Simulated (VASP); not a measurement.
A run of VASP 6.6.1 is set up as follows.

Contents of INCAR:

```
ALGO     = Normal         # electronic algorithm
EDIFF    = 1E-7           # SCF threshold, eV
ENCUT    = 520            # plane-wave cutoff, eV
GGA      = PS             # functional
ISIF     = 2              # what is computed and relaxed
ISMEAR   = 0              # smearing method
LASPH    = True           # aspherical terms in the spheres
LCHARG   = False          # write CHGCAR
LDAU     = True           # DFT+U
LDAUJ    = 0 0          
LDAUL    = 2 -1           # shell
LDAUPRINT= 1            
LDAUTYPE = 2            
LDAUU    = 7 0            # U, eV
LMAXMIX  = 4              # l up to which the mixer works
LREAL    = False          # projectors in reciprocal space
LWAVE    = False          # write WAVECAR
NELM     = 100            # most SCF steps
PREC     = Accurate       # precision mode
SIGMA    = 0.05           # smearing width, eV
```

KPOINTS

```
k-points
0
Gamma
  6 6 4
```

File POSCAR:

```
MnO
1.0
    3.3717001900      0.0000000000      0.0000000000
   -1.6858500900      2.9199780200      0.0000000000
    0.0000000000      0.0000000000      5.3854988200
Mn O
2 2
Direct
    0.3333333333      0.6666666667      0.0109600000
    0.6666666667      0.3333333333      0.5109600000
    0.3333333333      0.6666666667      0.3754700000
    0.6666666667      0.3333333333      0.8754700000
```

Potentials or basis: VASP PAW PBE potentials, release 64 (Mn_pv, O).

The run is started by

```sh
$ cat potpaw_PBE.64/Mn_pv/POTCAR potpaw_PBE.64/O/POTCAR > POTCAR
$ mpirun -np 1 vasp_std > vasp.out
```

Q: Predict the band gap on the k mesh.

A: None (metal or under the smearing width).

Q: Estimate the pressure.

A: -20.0 GPa.

Eigenvalues of the final occupation matrices:
| site | spin | trace | eigenvalues |
| --- | --- | --- | --- |
| site 1 d | 1 | 2.50 | 0.20 0.20 0.23 0.94 0.94 |
| site 1 d | 2 | 2.50 | 0.20 0.20 0.23 0.94 0.94 |
| site 2 d | 1 | 2.50 | 0.20 0.20 0.23 0.94 0.94 |
| site 2 d | 2 | 2.50 | 0.20 0.20 0.23 0.94 0.94 |

Caveat: the PAW data sets were made with another functional, which shifts forces and pressure a little; the run has no spin polarisation; U without spin polarisation on a metal has little footing. Spin polarisation is off, so any magnetic state and its effect on volume and gap are missing.

Cost: the PBEsol+U single point behind this (4 atoms in its input) took 40 s of wall time on one MPI rank of Intel Xeon Platinum 8488C (Sapphire Rapids). The host was shared with other jobs, which can slow a run.
